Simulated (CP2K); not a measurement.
LaBi:

```
Bi La
1.0
     4.64216    0.00000    0.00000
     2.32108    4.02023    0.00000
     2.32108    1.34008    3.79030
Bi La
1 1
Direct
  0.50000 0.50000 0.50000
  0.00000 0.00000 0.00000
```

Base run:

```yaml
Program: CP2K 2026.2
Functional: PBEsol
Potentials_or_basis: POTENTIAL_UZH Bi GTH-PBE-q5; GTH_POTENTIALS La GTH-PBE-q11; TZVP-MOLOPT-PBE-GTH, TZVP-MOLOPT-SR-GTH basis
Density_cutoff: 6123 eV
k_mesh: 7 × 7 × 7
Occupations: fermi-dirac, width 0.0259 eV
Spin: no spin polarisation
```

Its results: band gap on the k mesh none (metal or under the smearing width); pressure 1.5 GPa.

Task: The run is repeated on the same cell with these changes: functional from PBEsol to PBE; eps_default from 1.0E-9 to 1.0E-10. What comes out?

Result: Band gap on the k mesh none (metal or under the smearing width); pressure 3.1 GPa.

Caveats: spin-orbit coupling is left out, which moves the levels of the heavy elements; the basis of atomic orbitals isn't converged, which shifts pressures, moduli and gaps; the potentials were made for another functional, which shifts forces and pressure (some runs).

Wall times with 2 atoms in the input: PBEsol band structure, 31 s; PBE band structure, 37 s. They ran on 2 threads of Arm Neoverse V2. Launch command: `OMP_NUM_THREADS=2 cp2k.psmp -i labi_bands.inp -o labi_bands.out`. The times give a sense of scale, and aren't a controlled comparison. The hosts were shared with other jobs, which can slow a run.
